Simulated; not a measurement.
**Structure relaxation of Cu₈O**

Theory: DFT PBE, scalar-relativistic, plane waves, PAW. Cutoff 420 eV, Γ-centred k mesh, Gaussian smearing, no spin polarisation in the final step.

A relaxed cell is given with its space group left out.

```xyz
9
Lattice="3.1102 -3.1500 0.0000 3.1102 3.1500 0.0000 0.0000 0.0000 5.4957" Properties=species:S:1:pos:R:3 pbc="T T T"
Cu    4.2778    0.0000    0.0000
Cu    1.9426    0.0000    0.0000
Cu    4.4167    0.0000    2.7478
Cu    1.8037    0.0000    2.7478
Cu    3.1102    1.7457    1.5050
Cu    3.1102    1.7457    3.9907
Cu    3.1102   -1.7457    3.9907
Cu    3.1102   -1.7457    1.5050
O     0.0000    0.0000    0.0000
```

The zero of energy is the elements' standard structures at the same level (O₂ as a molecule); no fitted shifts are applied.

(1) What space group does it have?

(2) What is its formation energy per atom?

(3) Is it a metal?

Answers

(1) Cmmm (No. 65). Conventional cell: a = 6.220 Å, b = 6.300 Å, c = 5.496 Å. Cu on Wyckoff site g (2 atoms of the primitive cell) has 1 O at 1.94 Å; Cu on Wyckoff site h (2 atoms of the primitive cell) has 11 Cu at 2.51–2.75 Å; Cu on Wyckoff site n (4 atoms of the primitive cell) is coordinated by 1 O at 2.06 Å; O is coordinated by 6 Cu at 1.94–2.06 Å.

(2) -0.01 eV/atom.

(3) Yes, bands cross the Fermi level on the 8×8×8 mesh.

The final run used a 8×8×8 mesh on its 9-atom cell and 0.10 eV smearing. The k mesh leaves about 4 meV/atom of noise in metals.

Cost: 2 runs of about 32 core-minutes in all, on Arm Neoverse V2 (shared hosts).